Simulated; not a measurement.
Crystal: CsO2.

```
Cs O
1.0
    -2.23850    2.23850    3.67500
     2.23850   -2.23850    3.67500
     2.23850    2.23850   -3.67500
Cs O
1 2
Direct
  0.00000 0.00000 0.00000
  0.58110 0.58110 0.00000
  0.41890 0.41890 0.00000
```

Base run:

| Property | Result |
| --- | --- |
| Program | unnamed code |
| Functional | r2SCAN |
| Potentials or basis | built-in PAW |
| Cutoff | 500 eV |
| Density cutoff | 2000 eV |
| k mesh | 8 × 8 × 8 |
| Occupations | fermi-dirac, width 0.05 eV |
| Spin | no spin polarisation |

Its results: band gap on the k mesh none (metal or under the smearing width); pressure 6.1 GPa; largest force 8.919 eV/Å.

Question: The run is repeated on the same cell with these changes: functional from r2SCAN to BLYP; cutoff from 500 eV to 420 eV; density cutoff from 2000 eV to 1680 eV. What comes out?

Answer: Band gap on the k mesh none (metal or under the smearing width); pressure 8.7 GPa; largest force 9.637 eV/Å.

Caveats: an odd number of electrons without spin polarisation forces a metal; a magnetic or distorted state may lie lower; the PAW data sets come from PBE, with cores solved anew for the run's functional, which leaves a small shift of forces and pressure; the potentials were made for another functional, which shifts forces and pressure (some runs).

Not every run made on this cell is shown here.

Wall time of the runs with 3 atoms in the input: BLYP band structure, 5.8 s; r2SCAN band structure, 10 s. They ran on 2 threads of Arm Neoverse V2. Launch command: `dft run input.yaml --threads 2 --pin off --max-ram 5632MiB --backend cpu --events-out ev --progress --plain --runs-dir out`. The times give a sense of scale, and aren't a controlled comparison. The hosts were shared with other jobs. The program was a development build.
